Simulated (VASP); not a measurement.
A run of VASP 6.6.1:

INCAR

```
SYSTEM = GaAs
ALGO = Fast
EDIFF = 1E-6
ENCUT = 520
GGA = PE
ISIF = 2
ISMEAR = 0
LASPH = .TRUE.
LCHARG = .FALSE.
LREAL = .FALSE.
LWAVE = .FALSE.
NBANDS = 26
NELM = 100
PREC = Accurate
SIGMA = 0.02
```

The input KPOINTS:

```
k-points
0
G
  12 12 6
  0 0 0
```

Contents of POSCAR:

```
GaAs
1.0
    4.1706778298      0.0000000000      0.0000000000
   -2.0853389149      3.6119129516      0.0000000000
    0.0000000000      0.0000000000      6.6143667074
Ga As
2 2
Direct
    0.3333333333      0.6666666667      0.9976098212
    0.6666666667      0.3333333333      0.4976098212
    0.3333333333      0.6666666667      0.3763901788
    0.6666666667      0.3333333333      0.8763901788
```

Potentials or basis: VASP PAW PBE potentials, release 64 (Ga_d, As).

Run with:

```bash
$ cat potpaw_PBE.64/Ga_d/POTCAR potpaw_PBE.64/As/POTCAR > POTCAR
$ mpirun -np 1 vasp_std > vasp.out
```

Hardware: 1 thread of Intel(R) Xeon(R) Platinum 8559C (Emerald Rapids) (shared host).

Task: How long does it take, and how much memory?

Result: It took 2.6 min on 1 thread of Intel(R) Xeon(R) Platinum 8559C (Emerald Rapids), with other jobs on the host, peak memory 0.33 GiB. Counts: scf iterations 14, k points 76.
